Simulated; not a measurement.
Bicrystals of relaxed bulk Al (Fm-3m, 16.50 Å³/atom, gap on the mesh 0.00 eV): one grain is mirrored in the boundary plane and shifted (fractions of the plane's cell), where said the two species change places in it, close atoms are joined, tilt boundaries are opened by 0.15 Å, then atoms and the cell's height are relaxed. Energies are the mean of the cell's two boundaries over the bulk on a matched mesh; other shifts may lie lower.

Level of theory: DFT PBE, scalar-relativistic, plane waves, PAW.

Cutoff 420 eV, Gaussian smearing of 0.10 eV, energies at zero smearing, symmetry of each start kept, no spin polarisation.

| start | atoms | k mesh | boundary energy (mJ/m²) | excess width (Å) | gap on the mesh (eV) |
| --- | --- | --- | --- | --- | --- |
| Σ9 (221), mirror between planes, shift [0, 0.5] | 36 | 12×4×2 | 485 | 0.34 | 0 |
| Σ9 (221), mirror on a plane, shift [0.5, 0.5] | 36 | 12×4×2 | 485 | 0.34 | 0 |

Small energy differences in metals hang on the k mesh (about 10 mJ/m² or 1 to 2 meV/atom on the mesh of the relaxation).

Cost: 2 runs of about 2.4 core-hours in all, on Intel Xeon Processor @ 2.50GHz (Skylake/Cascade Lake) (shared hosts).